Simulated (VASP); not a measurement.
# TlBr (Fm-3m) in VASP: further runs

The runs below take TlBr through single point, with LDA, optPBE-vdW.

Program: VASP 6.6.1. These are calculated values, not measurements. Logs are shortened: lines on timing, memory, paths and dates and some standing lists are left out, and cuts for length are marked.

## 1. The structure

The structure is cubic, space group Fm-3m (No. 225). The conventional cell has a = 6.684 Å, b = 6.684 Å, c = 6.684 Å, α = 90.00°, β = 90.00°, γ = 90.00°. Around Tl (site symmetry m-3m) lie 6 Br at 3.34 Å. Around Br (site symmetry m-3m) lie 6 Tl at 3.34 Å.

The cell comes from a database or a generator and needn't be the stable form of this composition.

## 2. Single point, LDA

File INCAR:

```
SYSTEM = TlBr
PREC = Accurate ; ENCUT = 520
EDIFF = 1E-7 ; ISMEAR = 0
SIGMA = 0.05 ; LREAL = .False.
LASPH = .True. ; NELM = 100
ALGO = Fast ; ISIF = 2
LWAVE = .False. ; LCHARG = .False.
GGA = CA
```

File KPOINTS:

```
Automatic mesh
0
Gamma
  7 7 7
  0 0 0
```

File POSCAR:

```
TlBr
1.0
    0.0000000000      3.3420417635      3.3420417635
    3.3420417635      0.0000000000      3.3420417635
    3.3420417635      3.3420417635      0.0000000000
Tl Br
1 1
Cartesian
    0.0000000000      0.0000000000      0.0000000000
    3.3420417635      3.3420417635      3.3420417635
```

Potentials or basis: VASP PAW LDA potentials, release 64 (Tl_d, Br).

Launch:

```
cat potpaw_LDA.64/Tl_d/POTCAR potpaw_LDA.64/Br/POTCAR > POTCAR
mpirun -np 1 vasp_std > vasp.out
```

OUTCAR:

```text
SYSTEM = TlBr
   PREC = Accurate
   ENCUT = 520
   EDIFF = 1E-7
   ISMEAR = 0
   LREAL = .False.
   LASPH = .True.
   NELM = 100
   ISIF = 2
   GGA = CA

 ion  position               nearest neighbor table
   1  0.000  0.000  0.000-   2 3.34   2 3.34   2 3.34   2 3.34   2 3.34   2 3.34
   2  0.500  0.500  0.500-   1 3.34   1 3.34   1 3.34   1 3.34   1 3.34   1 3.34

  LATTYP: Found a face centered cubic cell.
 ALAT       =     6.6840835270

  Lattice vectors:

 A1 = (   0.0000000000,   3.3420417635,   3.3420417635)
 A2 = (   3.3420417635,   0.0000000000,   3.3420417635)
 A3 = (   3.3420417635,   3.3420417635,   0.0000000000)

Analysis of symmetry for initial positions (statically):
=====================================================================
 Subroutine PRICEL returns:
 Original cell was already a primitive cell.

 Routine SETGRP: Setting up the symmetry group for a
 face centered cubic supercell.

 Subroutine GETGRP returns: Found 48 space group operations
 (whereof 48 operations were pure point group operations)
 out of a pool of 48 trial point group operations.

The static configuration has the point symmetry O_h .

Analysis of symmetry for dynamics (positions and initial velocities):
=====================================================================
 Subroutine PRICEL returns:
 Original cell was already a primitive cell.

 Routine SETGRP: Setting up the symmetry group for a
 face centered cubic supercell.

 Subroutine GETGRP returns: Found 48 space group operations
 (whereof 48 operations were pure point group operations)
 out of a pool of 48 trial point group operations.

The dynamic configuration has the point symmetry O_h .

 Subroutine INISYM returns: Found 48 space group operations
 (whereof 48 operations are pure point group operations),
 and found     1 'primitive' translations

----------------------------------------------------------------------------------------

                                     Primitive cell

  volume of cell :      74.6562

  direct lattice vectors                    reciprocal lattice vectors
     0.000000000  3.342041764  3.342041764    -0.149609142  0.149609142  0.149609142
     3.342041764  0.000000000  3.342041764     0.149609142 -0.149609142  0.149609142
     3.342041764  3.342041764  0.000000000     0.149609142  0.149609142 -0.149609142

  length of vectors
     4.726360788  4.726360788  4.726360788     0.259130635  0.259130635  0.259130635

  position of ions in fractional coordinates (direct lattice)
     0.000000000  0.000000000  0.000000000
     0.500000000  0.500000000  0.500000000

  ion indices of the primitive-cell ions
   primitive index   ion index
                 1           1
                 2           2

----------------------------------------------------------------------------------------

 KPOINTS: Automatic mesh

Automatic generation of k-mesh.
 Grid dimensions read from file:
 generate k-points for:    7    7    7

 Generating k-lattice:

  Cartesian coordinates                     Fractional coordinates (reciprocal lattice)
    -0.021372735  0.021372735  0.021372735     0.142857143  0.000000000  0.000000000
     0.021372735 -0.021372735  0.021372735     0.000000000  0.142857143  0.000000000
     0.021372735  0.021372735 -0.021372735     0.000000000  0.000000000  0.142857143

  Length of vectors
     0.037018662  0.037018662  0.037018662

  Shift w.r.t. Gamma in fractional coordinates (k-lattice)
     0.000000000  0.000000000  0.000000000

 Subroutine IBZKPT returns following result:
 ===========================================

 Found     20 irreducible k-points:

 Following reciprocal coordinates:
            Coordinates               Weight
  0.000000  0.000000  0.000000      1.000000
  0.142857  0.000000  0.000000      8.000000
  0.285714  0.000000  0.000000      8.000000
  0.428571  0.000000  0.000000      8.000000
  0.142857  0.142857  0.000000      6.000000
  0.285714  0.142857  0.000000     24.000000
[... 12 lines left out ...]
 -0.428571  0.428571  0.142857     24.000000
 -0.285714  0.428571  0.142857     24.000000
   k-points           NKPTS =     20   k-points in BZ     NKDIM =     20   number of bands    NBANDS=     14
   number of dos      NEDOS =    301   number of ions     NIONS =      2
   total plane-waves  NPLWV =  46656
   dimension x,y,z NGX =    36 NGY =   36 NGZ =   36
   dimension x,y,z NGXF=    72 NGYF=   72 NGZF=   72
   ions per type =               1   1
   NGX,Y,Z   is equivalent  to a cutoff of  12.66, 12.66, 12.66 a.u.
   NGXF,Y,Z  is equivalent  to a cutoff of  25.33, 25.33, 25.33 a.u.
 SYSTEM =  TlBr
   PREC   = accura    normal or accurate (medium, high low for compatibility)
   ISTART =      0    job   : 0-new  1-cont  2-samecut
   ICHARG =      2    charge: 1-file 2-atom 10-const
   ISPIN  =      1    spin polarized calculation?
   LNONCOLLINEAR =      F non collinear calculations
   LSORBIT =      F    spin-orbit coupling
   LASPH  =      T    aspherical Exc in radial PAW
   ENCUT  =  520.0 eV  38.22 Ry    6.18 a.u.   8.79  8.79  8.79*2*pi/ulx,y,z
   NELM   =    100;   NELMIN=  2; NELMDL= -5     # of ELM steps
   EDIFF  = 0.1E-06   stopping-criterion for ELM
   LREAL  =      F    real-space projection
   EDIFFG = 0.1E-05   stopping-criterion for IOM
   NSW    =      0    number of steps for IOM
   IBRION =     -1    ionic relax: 0-MD 1-quasi-New 2-CG
   NFREE  =      0    steps in history (QN), initial steepest desc. (CG)
   ISIF   =      2    stress and relaxation
   ISYM   =      2    0-nonsym 1-usesym 2-fastsym
   POTIM  = 0.5000    time-step for ionic-motion
   TEBEG  =    0.0;   TEEND  =   0.0 temperature during run
   PSTRESS=    0.0 pullay stress
   NELECT =      20.0000    total number of electrons
   NUPDOWN=      -1.0000    fix difference up-down
   EMIN   =  10.00;   EMAX   =-10.00  energy-range for DOS
   EFERMI =   0.00;   METHOD = LEGACY
   ISMEAR =     0;   SIGMA  =   0.05  broadening in eV -4-tet -1-fermi 0-gaus
   EFERMI_NEDOS =   21; number of points for ismear=-14 and -15
   IALGO  =     68    algorithm
   IMIX   =      4    mixing-type and parameters
     AMIX     =   0.40;   BMIX     =  1.00
     AMIX_MAG =   1.60;   BMIX_MAG =  1.00
  volume/ion in A,a.u.               =      37.33       251.90
  Fermi-wavevector in a.u.,A,eV,Ry     =   1.055349  1.994321 15.153658  1.113762
  Thomas-Fermi vector in A             =   2.190544
   LORBIT       =      0    0 simple, 1 ext, 2 COOP (PROOUT), +10 PAW based schemes
   GGA     = CA    functional components
   LHFCALC =     F    Hartree Fock is set to
   AEXX    =    0.0000 exact exchange contribution
   IVDW    =     0    specifies the selected vdW correction
   LEPSILON=     F    determine dielectric tensor
   LRPA    =     F    only Hartree local field effects (RPA)
 non-spin polarized calculation
 RMM-DIIS sequential band-by-band and
 Gauss-broadening in eV      SIGMA  =   0.05
  energy-cutoff  :      520.00
  volume of cell :       74.66
 maximum number of plane-waves:      2017
   NGX = 17   NGY = 17   NGZ = 17

 number of electron      20.0000001 magnetization

 Free energy of the ion-electron system (eV)
  ---------------------------------------------------
  ext. energy  EPLUGINS =         0.00000000
  ---------------------------------------------------
  free energy    TOTEN  =        -6.45190784 eV

  energy without entropy =       -6.45190784  energy(sigma->0) =       -6.45190784

 E-fermi :   1.2437     XC(G=0):  -8.5011

 val. band max:        1.0145948438   @ k =   0.4286   0.0000   0.0000
 cond. band min:       3.2189226161   @ k =   0.4286   0.0000   0.0000
 fundamental gap:      2.2043277723
 Fermi energy:         1.2437166611

 k-point     1 :       0.0000    0.0000    0.0000
  band No.  band energies     occupation
      1     -12.6675      2.00000
      2      -8.8563      2.00000
      3      -8.8563      2.00000
      4      -8.8563      2.00000
      5      -8.8529      2.00000
      6      -8.8529      2.00000
      7      -3.1762      2.00000
      8      -0.4774      2.00000
      9      -0.4774      2.00000
     10      -0.4774      2.00000
     11       7.1463      0.00000
     12       7.1463      0.00000
     13       7.1463      0.00000
     14       9.0862      0.00000

 k-point     2 :       0.1429    0.0000    0.0000
  band No.  band energies     occupation
      1     -12.6391      2.00000
      2      -8.8597      2.00000
      3      -8.8597      2.00000
      4      -8.8562      2.00000
      5      -8.8499      2.00000
      6      -8.8499      2.00000
      7      -3.3954      2.00000
      8      -0.4503      2.00000
      9      -0.4503      2.00000
     10      -0.1817      2.00000
     11       5.8609      0.00000
     12       6.5759      0.00000
     13       6.5759      0.00000
     14       8.8230      0.00000

 k-point     3 :       0.2857    0.0000    0.0000
  band No.  band energies     occupation
      1     -12.5735      2.00000
      2      -8.8730      2.00000
      3      -8.8730      2.00000
      4      -8.8565      2.00000
      5      -8.8371      2.00000
      6      -8.8371      2.00000
      7      -3.7921      2.00000
      8      -0.3844      2.00000
      9      -0.3844      2.00000
     10       0.4400      2.00000
     11       4.2723      0.00000
     12       5.7080      0.00000
     13       5.7080      0.00000
     14       8.8979      0.00000
[... 256 lines left out ...]
 k-point    19 :      -0.4286    0.4286    0.1429
  band No.  band energies     occupation
      1     -12.5230      2.00000
      2      -8.8634      2.00000
      3      -8.8507      2.00000
      4      -8.8276      2.00000
      5      -8.8167      2.00000
      6      -8.7788      2.00000
      7      -3.3248      2.00000
      8      -1.4651      2.00000
      9      -1.1674      2.00000
     10      -0.1869      2.00000
     11       5.3311      0.00000
     12       6.0513      0.00000
     13       6.0926      0.00000
     14       8.3406      0.00000

 k-point    20 :      -0.2857    0.4286    0.1429
  band No.  band energies     occupation
      1     -12.5139      2.00000
      2      -8.8611      2.00000
      3      -8.8516      2.00000
      4      -8.8392      2.00000
      5      -8.8169      2.00000
      6      -8.7806      2.00000
      7      -3.4229      2.00000
      8      -1.5325      2.00000
      9      -1.1553      2.00000
     10       0.2351      2.00000
     11       4.7468      0.00000
     12       5.9430      0.00000
     13       5.9795      0.00000
     14       9.2812      0.00000

------------------------ aborting loop because EDIFF is reached ----------------------------------------

  FORCE on cell =-STRESS in cart. coord.  units (eV):
  Direction    XX          YY          ZZ          XY          YZ          ZX
  --------------------------------------------------------------------------------------
  -------------------------------------------------------------------------------------
  Total       -1.0887293     -1.0887293     -1.0887293      0.0000000      0.0000000      0.0000000
  in kB      -23.3649520    -23.3649520    -23.3649520      0.0000000      0.0000000      0.0000000
  external PRESSURE =     -23.3649520 kB  Pullay stress =       0.0000000 kB

 VOLUME and BASIS-vectors are now :
 -----------------------------------------------------------------------------
  energy-cutoff  :      520.00
  volume of cell :       74.66
      direct lattice vectors                 reciprocal lattice vectors
     0.000000000  3.342041764  3.342041764    -0.149609142  0.149609142  0.149609142
     3.342041764  0.000000000  3.342041764     0.149609142 -0.149609142  0.149609142
     3.342041764  3.342041764  0.000000000     0.149609142  0.149609142 -0.149609142

 POSITION                                       TOTAL-FORCE (eV/Angst)
 -----------------------------------------------------------------------------------
      0.00000      0.00000      0.00000         0.000000      0.000000      0.000000
      3.34204      3.34204      3.34204        -0.000000     -0.000000     -0.000000
 -----------------------------------------------------------------------------------
    total drift:                                0.000000      0.000000      0.000000

  FREE ENERGIE OF THE ION-ELECTRON SYSTEM (eV)
  ---------------------------------------------------
  free  energy   TOTEN  =        -6.4519078404 eV

  energy  without entropy=       -6.4519078404  energy(sigma->0) =       -6.45190784
```

Run time: 20 s. Hardware: 1 thread of Intel Xeon Platinum 8375C at 2.90GHz (Ice Lake), shared host; peak memory 0.18 GiB.

What came out:

| Property | Result |
| --- | --- |
| Free energy | -6.4519 eV |
| Pressure | -2.3 GPa |
| Band gap on the k mesh | 2.20 eV, direct |

Levels at points of the mesh, in eV from the valence-band top:
```tsv
k point	band 6	band 7	band 8	band 9	band 10	band 11	band 12	band 13	band 14
(0.00, 0.00, 0.00)	-9.87	-4.19	-1.49	-1.49	-1.49	6.13	6.13	6.13	8.07
```

Caveat: spin-orbit coupling is left out, which as a rule narrows the gap of such compounds by several tenths of an eV; an odd mesh through Γ misses points on the zone boundary, where band edges often lie.

## 3. Single point, LDA

File run.py:

```python
from ase.calculators.vasp import Vasp
from ase.dft.bandgap import bandgap
from ase.io import read

atoms = read('POSCAR')
calc = Vasp(
    directory='calc',
    xc='lda',
    pp='LDA',
    setups='materialsproject',
    prec='Accurate',
    encut=520,
    ediff=1e-06,
    ismear=0,
    sigma=0.05,
    lreal=False,
    lasph=True,
    nelm=60,
    algo='Fast',
    isif=2,
    lwave=False,
    lcharg=False,
    kpts=[7, 7, 7],
    gamma=True,
)
atoms.calc = calc

print('energy (eV):', atoms.get_potential_energy())
print('free energy (eV):', atoms.get_potential_energy(force_consistent=True))
print('forces (eV/A):')
print(atoms.get_forces())
print('stress (eV/A^3, Voigt):', atoms.get_stress())
print('Fermi level (eV):', calc.get_fermi_level())
gap, top, bottom = bandgap(calc)
print('band gap (eV):', gap, 'from (spin, k, band)', top, 'to', bottom)
```

Edit POSCAR of step 2 so:

```diff
@@ -7,4 +7,4 @@
 1 1
-Cartesian
+Direct
     0.0000000000      0.0000000000      0.0000000000
-    3.3420417635      3.3420417635      3.3420417635
+    0.5000000000      0.5000000000      0.5000000000
```

Potentials or basis: VASP PAW LDA potentials, release 64 (Tl_d, Br).

Launch:

```
python run.py
```

It took 25 s on 1 thread of Intel Xeon Platinum 8375C at 2.90GHz (Ice Lake), shared host; peak memory 0.18 GiB.

The run converged. Its results:

```yaml
Free_energy: -6.4519 eV
Pressure: -2.3 GPa
Band_gap_on_the_k_mesh: 2.20 eV, direct
```

Levels at points of the mesh, in eV from the valence-band top:
```
           k point  band 6  band 7  band 8  band 9  band 10  band 11  band 12  band 13  band 14
(0.00, 0.00, 0.00)   -9.87   -4.19   -1.49   -1.49    -1.49     6.13     6.13     6.13     8.07
```

Caveat: spin-orbit coupling is left out, which as a rule narrows the gap of such compounds by several tenths of an eV; an odd mesh through Γ misses points on the zone boundary, where band edges often lie.

## 4. Single point, optPBE-vdW

File INCAR:

```
SYSTEM = TlBr
AGGAC    = 0.0          
ALGO     = Normal         ! electronic algorithm
EDIFF    = 1E-7           ! SCF threshold, eV
ENCUT    = 520            ! plane-wave cutoff, eV
GGA      = OR             ! functional
ISIF     = 2              ! what is computed and relaxed
ISMEAR   = 0              ! smearing method
LASPH    = .True.         ! aspherical terms in the spheres
LCHARG   = .False.        ! write CHGCAR
LREAL    = .False.        ! projectors in reciprocal space
LUSE_VDW = .True.       
LWAVE    = .False.        ! write WAVECAR
NELM     = 100            ! most SCF steps
PREC     = Accurate       ! precision mode
SIGMA    = 0.01           ! smearing width, eV
```

File KPOINTS:

```
k-points
0
Gamma
  7 7 7
  0 0 0
```

POSCAR is that of step 3.

Potentials or basis: VASP PAW PBE potentials, release 64 (Tl_d, Br).

Launch:

```
cat potpaw_PBE.64/Tl_d/POTCAR potpaw_PBE.64/Br/POTCAR > POTCAR
mpirun -np 1 vasp_std > vasp.out
```

Run time: 68 s. Hardware: 1 thread of Intel Xeon Platinum 8375C at 2.90GHz (Ice Lake), shared host; peak memory 0.47 GiB.

It converged, with:

- Free energy: -0.6887 eV
- Pressure: 0.6 GPa
- Band gap on the k mesh: 2.46 eV, direct

Levels at points of the mesh, in eV from the valence-band top:
```tsv
k point	band 6	band 7	band 8	band 9	band 10	band 11	band 12	band 13	band 14
(0.00, 0.00, 0.00)	-9.88	-4.10	-1.46	-1.46	-1.46	6.24	6.24	6.24	8.32
```

Caveat: the PAW data sets were made with another functional, which shifts forces and pressure a little; spin-orbit coupling is left out, which as a rule narrows the gap of such compounds by several tenths of an eV; an odd mesh through Γ misses points on the zone boundary, where band edges often lie.

## 5. Single point, LDA

File INCAR:

```
PREC = Accurate
ENCUT = 520
EDIFF = 1E-6
ISMEAR = 0
SIGMA = 0.05
LREAL = False
LASPH = True
NELM = 100
ALGO = Fast
ISIF = 2
LWAVE = False
LCHARG = False
GGA = CA
NBANDS = 17
```

File KPOINTS:

```
Automatic mesh
0
Gamma
  7 7 7
```

File POSCAR:

```
TlBr
4.7264
    0.000000000000      0.707100914755      0.707100914755
    0.707100914755      0.000000000000      0.707100914755
    0.707100914755      0.707100914755      0.000000000000
Tl Br
1 1
Direct
    0.0000000000      0.0000000000      0.0000000000
    0.5000000000      0.5000000000      0.5000000000
```

Potentials or basis: VASP PAW LDA potentials, release 64 (Tl_d, Br).

Launch:

```
cat potpaw_LDA.64/Tl_d/POTCAR potpaw_LDA.64/Br/POTCAR > POTCAR
mpirun -np 1 vasp_std > vasp.out
```

Wall time 8.8 s (1 thread of Intel Xeon 6975P-C (Granite Rapids), shared host); peak memory 0.18 GiB.

Results (log left out):

```
Free energy            : -6.4519 eV
Pressure               : -2.3 GPa
Band gap on the k mesh : 2.20 eV, direct
```

Levels at points of the mesh, in eV from the valence-band top:
| k point | band 8 | band 9 | band 10 | band 11 | band 12 | band 13 |
| --- | --- | --- | --- | --- | --- | --- |
| (0.00, 0.00, 0.00) | -1.49 | -1.49 | -1.49 | 6.13 | 6.13 | 6.13 |

Caveat: spin-orbit coupling is left out, which as a rule narrows the gap of such compounds by several tenths of an eV; an odd mesh through Γ misses points on the zone boundary, where band edges often lie.

## 6. Summary

| level | potentials or basis | smearing | further INCAR settings | gap on the mesh (eV) | pressure (GPa) |
| --- | --- | --- | --- | --- | --- |
| LDA | VASP PAW LDA potentials, release 64 (Tl_d, Br) | gaussian 0.05 eV | ALGO = Fast; EDIFF = 1e-07 | 2.20 | -2.3 |
| LDA | VASP PAW LDA potentials, release 64 (Tl_d, Br) | gaussian 0.05 eV | ALGO = Fast; EDIFF = 1.00e-06 | 2.20 | -2.3 |
| optPBE-vdW | VASP PAW PBE potentials, release 64 (Tl_d, Br) | gaussian 0.01 eV | ALGO = Normal; EDIFF = 1e-07 | 2.46 | 0.6 |
| LDA | VASP PAW LDA potentials, release 64 (Tl_d, Br) | gaussian 0.05 eV | ALGO = Fast; EDIFF = 1e-06; NBANDS = 17 | 2.20 | -2.3 |

Alike in all rows: task single point; no spin polarisation; cell as given; k mesh 7 × 7 × 7; cutoff (eV) 520.

Caveats: spin-orbit coupling is left out, which as a rule narrows the gap of such compounds by several tenths of an eV; an odd mesh through Γ misses points on the zone boundary, where band edges often lie; the PAW data sets were made with another functional, which shifts forces and pressure a little (some runs).

Absolute energies hang on the potentials; compare differences alone.
